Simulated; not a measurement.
YRh: the change of energy less free atoms and pressure with volume per atom

Periodic Kohn-Sham DFT of a crystal at fixed atoms; pressure and stress are positive in compression; the energy is the free energy less that of spherical unpolarised free atoms; site moments are those in the method's own spheres, positive along +z. The results are calculated, by an electronic-structure code.

Cell of the first row (space group Pm-3m, No. 221):
```
cell vectors (Å)
   3.3492     0.0000     0.0000
   0.0000     3.3492     0.0000
   0.0000     0.0000     3.3492
atoms (fractions of the cell vectors)
Y   0.50000  0.50000  0.50000
Rh  0.00000  0.00000  0.00000
```

Settings of every row: method all-electron LAPW; functional PBE; relativity scalar; k mesh 11x11x11; filling fermi-dirac; smearing width 0.08 eV; basis error target 0.25 meV/atom; nucleus gaussian.

Atom start moment: 0 on all atoms.

| row | volume per atom (Å³) | energy less free atoms (eV/atom) | pressure (GPa) |
| --- | --- | --- | --- |
| 1 | 18.785 | -6.7284 | 9.556 |
| 2 | 19.279 | -6.7521 | 5.886 |
| 3 | 19.774 | ? | ? |
| 4 | 20.268 | -6.769 | -0.155 |
| 5 | 20.762 | -6.7646 | -2.634 |

Question: what energy less free atoms and pressure should row 3 give?

Worked fit of energy less free atoms. Take u = (V_r/V)^(2/3) − 1 with V_r = 19.773 Å³ an atom, which is twice the finite (Eulerian) strain; such expansions in the strain, on which the Birch-Murnaghan equation of state is built, carry the rest volume and the bulk modulus. The shown rows have u = 0.03476, 0.01701, -0.01635, -0.03201. Least squares give energy less free atoms = −6.76521 + 0.4974 × u + 16.146 × u² eV/atom; a straight line predicts inner rows, each left out in turn, worse (root mean square 0.01 against 6.1e-05 eV/atom). All shown rows lie on it to the printed digit. Its lowest point lies at u = -0.0154, or V = 20.24 Å³ an atom, and the curvature there gives the bulk modulus at fixed shape and fractions, B = (4/9)(1 + u)² E″(u)/V = 110 GPa. The withheld row has u = -3e-05, so the fit gives −6.76521 + 0.4974 × (-3e-05) + 16.146 × (-3e-05)² = -6.7652 eV/atom.

The calculation gave -6.7652 eV/atom. The fit meets it to the printed digit.

Worked fit of pressure. Take u = (V_r/V)^(2/3) − 1 with V_r = 19.773 Å³ an atom, which is twice the finite (Eulerian) strain; such expansions in the strain, on which the Birch-Murnaghan equation of state is built, carry the rest volume and the bulk modulus. The shown rows have u = 0.03476, 0.01701, -0.01635, -0.03201. Least squares give pressure = 2.6704 + 181.139 × u + 485.29 × u² GPa; a straight line predicts inner rows, each left out in turn, worse (root mean square 0.31 against 0.016 GPa). The rows lie off it by 0.003, -0.006, 0.006, -0.003 (root mean square 0.0047 GPa). The pressure vanishes at u = -0.0154, or V = 20.24 Å³ an atom, and there the bulk modulus at fixed shape and fractions is B = −V dP/dV = (2/3)(1 + u) dP/du = 109 GPa. The withheld row has u = -3e-05, so the fit gives 2.6704 + 181.139 × (-3e-05) + 485.29 × (-3e-05)² = 2.665 GPa.

The calculation gave 2.668 GPa. The fit lies 0.003 GPa (0.025 % of the column's range) below it; its largest miss of a shown row is 0.006 GPa.

Time and hardware: 5 timed runs behind this (inputs of 2 atoms) took 19 to 26 s of wall time each (median 20 s), on one thread (processor not recorded). The program was a development build.
